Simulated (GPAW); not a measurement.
The system is Fe.

```
Fe
1.0
    -1.44300    1.44300    1.44300
     1.44300   -1.44300    1.44300
     1.44300    1.44300   -1.44300
Fe
1
Cartesian
  0.0000 0.0000 0.0000
```

```yaml
Program: GPAW 26.7.0
Task: relaxation of cell and atoms
Functional: PBE
Dispersion: D3(BJ)
Potentials_or_basis: GPAW PAW data sets (gpaw-data 1.2.1)
Cutoff: 600 eV
Basis: pw
k_mesh: 13 × 13 × 13
Occupations: fermi-dirac, width 0.05 eV
Spin: collinear spin, ferromagnetic start
Starting_moments: "[3.0] μB"
```

At the start: pressure -12.6 GPa; volume 12.02 Å³/atom.

Where does the relaxation end?

Over 4 steps the energy falls by 38.7 meV/atom and the volume is 11.15 Å³/atom (-7.3 %); space group Im-3m (No. 229, to 0.05 Å); moment 2.09 μB per cell.

The path:
```tsv
step	energy change (eV)	largest force (eV/Å)	pressure (GPa)	volume (Å³)
1	0.0000	0.0000	-12.64	12.02
2	-0.0299	0.0000	-6.94	11.54
3	-0.0379	0.0000	2.17	11.03
4	-0.0387	0.0000	-0.14	11.15
```

Final structure:
```yaml
crystal:
  lattice:
    - [-1.40715, 1.40715, 1.40715]
    - [1.40715, -1.40715, 1.40715]
    - [1.40715, 1.40715, -1.40715]
  atoms:
    - { symbol: Fe, position: [0.00000, 0.00000, 0.00000] }
```

Caveat: each step starts from the last one's moments, so a moment once lost doesn't come back; the real-space grid changes only in steps as the cell moves; pairwise dispersion overbinds metals, which lowers pressure and volume.

Time and hardware: the PBE+D3(BJ) cell relaxation behind this took 75 s of wall time on one thread of Arm Neoverse V1. The host was shared with other jobs.
